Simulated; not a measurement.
Crystal: CaClF (Rorisite).

```xyz
6
Lattice="3.8940 0.0000 0.0000 0.0000 3.8940 0.0000 0.0000 0.0000 6.8180" Properties=species:S:1:pos:R:3 pbc="T T T"
Ca    0.0000    1.9470    5.4803
Ca    1.9470    0.0000    1.3377
Cl    0.0000    1.9470    2.4327
Cl    1.9470    0.0000    4.3853
F     1.9470    1.9470    0.0000
F     0.0000    0.0000    0.0000
```

* Program: an electronic-structure code
* Task: single point
* Functional: PBE
* Potentials or basis: built-in PAW
* Cutoff: 420 eV (not typed: the program's choice for these potentials)
* k mesh: 7 × 7 × 4
* Occupations: fermi-dirac, width 0.05 eV
* Spin: no spin polarisation

On this cell: pressure 1.3 GPa; largest force 0.021 eV/Å; band gap on the k mesh 5.65 eV, direct.

The same run follows on a disturbed copy (atoms moved at random, drawn with an rms of 0.05 Å):

```
Ca Cl F
1.0
     3.89400    0.00000    0.00000
     0.00000    3.89400    0.00000
     0.00000    0.00000    6.81800
Ca Cl F
2 2 2
Direct
  0.99995 0.48668 0.80422
  0.50893 0.00054 0.20071
  0.99732 0.50237 0.35737
  0.48965 0.00593 0.64600
  0.50619 0.50238 0.99198
  0.99946 0.00718 0.00122
```

Question: What does the disturbed cell give?

Answer: The energy moves by +5.2 meV/atom; pressure 1.4 GPa; largest force 0.369 eV/Å; band gap on the k mesh 5.61 eV, direct.

Forces in eV/Å, atoms in the order of the input:
```
Ca   0.026  0.248  0.004
Ca  -0.112  0.014 -0.260
Cl   0.023  0.019 -0.028
Cl   0.094 -0.097 -0.190
F   -0.121  0.015  0.348
F    0.090 -0.200  0.127
```

Stress tensor (GPa, compression positive):
```
 1.28 -0.06 -0.13
-0.06  1.53 -0.21
-0.13 -0.21  1.36
```

Caveats: odd divisions of the mesh miss points on the zone boundary, where band edges often lie, so the gap on the mesh can be too wide.

A k mesh can miss the band edges.

Cost: of two timed runs behind this (PBE single point; inputs of 6 atoms), the shorter took 2.3 s of wall time and the longer 15 s, on 2 threads of Arm Neoverse V2. Launch command: `dft run input.yaml --threads 2 --pin off --max-ram 5120MiB --backend cpu --events-out ev --progress --plain --runs-dir out`. The hosts were shared with other jobs. The program was a development build.
